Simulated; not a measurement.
**What DFT gives for RbLaS2**

```yaml
crystal:
  lattice:
    - [4.34169, 0.00000, 0.00000]
    - [-2.17084, 3.76001, 0.00000]
    - [-2.17084, 1.25334, 7.72462]
  atoms:
    - { symbol: La, position: [0.50000, 0.50000, 0.50000] }
    - { symbol: S, position: [0.23370, 0.76630, 0.70110] }
    - { symbol: S, position: [0.76630, 0.23370, 0.29890] }
    - { symbol: Rb, position: [0.00000, 0.00000, 0.00000] }
```

The numbers come from plane-wave PAW DFT: PBE, no spin polarisation, 420 eV, 7×7×7 Γ-centred k points, gaussian occupations (width 0.1885 eV). Nothing was relaxed.

Problem. Metal or insulator? Give the gap.

Solution. The gap is 2.64 eV, indirect (the least direct gap found is 2.85 eV).

Problem. Describe some of the short contacts.

Solution. La–S at 2.95 Å: least valence density 0.25 e/Å³ and ELF 0.23 there. S–Rb at 3.41 Å: least valence density 0.08 e/Å³ and ELF 0.05 there, a closed-shell (ionic or weak) contact. Both are smooth PAW fields, read partly inside the augmentation spheres.

Problem. Is the cell too large or too small?

Solution. The pressure is -0.8 GPa (compression positive), so with the atoms held at these fractions the cell would first shrink.

Problem. What is the character of the valence top and the conduction bottom?

Solution. Within 0.7 eV of the edges, the states project mainly on S p (88 %) below the gap and on La d (51 %) and La f (33 %) above it.

Origin: a database entry at a rescaled volume. Caveats: wide smearing; f levels without a U or exact exchange are poorly placed.

The run behind this (4 atoms in its input) needed 27 s of wall time on one thread (processor not recorded). The program was a development build.
